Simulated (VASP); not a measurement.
Runs of VASP 6.6.1 on SnPt. The structure is hexagonal, space group P6_3/mmc (No. 194). The conventional cell has a = 4.101 Å, b = 4.101 Å, c = 5.441 Å, α = 90.00°, β = 90.00°, γ = 120.00°. Pt (site symmetry -3m) is surrounded by 2 Pt at 2.72 Å and 6 Sn at 2.73 Å. Around Sn (site symmetry -6m2) lie 6 Pt at 2.73 Å. 

```tsv
task	level	potentials or basis	cell	cutoff (eV)	gap on the mesh (eV)	pressure (GPa)	V0 of scaled cells (Å³/atom)	relaxed volume (Å³/atom)	B0 (GPa)
relaxation of cell and atoms	LDA	VASP PAW LDA potentials, release 64 (Pt, Sn_d)	relaxed	600	none	0.0	-	19.68	-
relaxation of cell and atoms	PBEsol	VASP PAW PBE potentials, release 64 (Pt, Sn_d)	relaxed	600	none	0.0	-	20.05	-
equation of state	PBEsol	VASP PAW PBE potentials, release 64 (Pt, Sn_d)	P6_3/mmc, 20.05 Å³/atom	520	-	-	20.05	-	(b)
equation of state	LDA	VASP PAW LDA potentials, release 64 (Pt, Sn_d)	P6_3/mmc, 19.68 Å³/atom	520	-	-	19.69	-	(a)
```

Alike in all rows: no spin polarisation; k mesh 8 × 8 × 4; smearing fermi-dirac 0.05 eV.

Q: Estimate the missing entries.

A: (a) 158; (b) 148.

Caveats: the PAW data sets were made with another functional, which shifts forces and pressure a little (some runs); the cell was scaled at fixed shape and fractional positions, which overstates the stiffness of a crystal with free parameters, most of all of layers and chains (some runs).

A k mesh can miss the band edges, and the runs leave out spin-orbit coupling on Pt, Sn.

A gap of «none» marks a metal or a gap under the smearing width.

Wall time of the runs with 4 atoms in the input: LDA equation of state, 2.8 min; LDA cell relaxation, 2.9 min; PBEsol equation of state, 4.2 min; PBEsol cell relaxation, 5 min. They ran on 2 MPI ranks of AMD EPYC 7R13 (Zen 3). Launch command: `mpirun -np 2 vasp_std > vasp.out`. This isn't a like-for-like benchmark. The hosts were shared with other jobs, which can slow a run.
